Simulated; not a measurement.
The system is LiTaO3.

```
Ta O Li
1.0
     2.57700    1.48783    4.59433
    -2.57700    1.48783    4.59433
     0.00000   -2.97566    4.59433
Ta O Li
2 6 2
Direct
  0.49910 0.49910 0.49910
  0.99910 0.99910 0.99910
  0.13630 0.77357 0.38073
  0.77357 0.38073 0.13630
  0.38073 0.13630 0.77357
  0.88073 0.27357 0.63630
  0.63630 0.88073 0.27357
  0.27357 0.63630 0.88073
  0.21920 0.21920 0.21920
  0.71920 0.71920 0.71920
```

Base run:

- Program: an electronic-structure code
- Functional: PBE
- Potentials or basis: built-in PAW
- Cutoff: 420 eV (not typed: the program's choice for these potentials)
- k mesh: 5 × 5 × 5
- Occupations: fermi-dirac, width 0.05 eV
- Spin: no spin polarisation
- Hubbard terms: Ta d U = 8 eV

Its results: band gap on the k mesh 5.06 eV, indirect (least direct gap 5.08 eV); pressure 9.5 GPa; largest force 0.795 eV/Å.

The run is repeated on the same cell with these changes: hubbard terms from Ta d U = 8 eV to Ta d U = 4 eV. What comes out?

Band gap on the k mesh 4.40 eV, indirect (least direct gap 4.42 eV); pressure 7.0 GPa; largest force 0.433 eV/Å.

Caveats: odd divisions of the mesh miss points on the zone boundary, where band edges often lie, so the gap on the mesh can be too wide; spin-orbit coupling is left out, which moves the levels of the heavy elements.

A k mesh can miss the band edges.

Cost: of two timed runs behind this (inputs of 10 atoms), the shorter took 9.7 s of wall time and the longer 10 s, on 4 threads of Arm Neoverse V2. Launch command: `dft run input.yaml --threads 4 --pin off --max-ram 11264MiB --backend cpu --events-out ev --progress --plain --runs-dir out`. The hosts were shared, so the times are rough. The program was a development build.
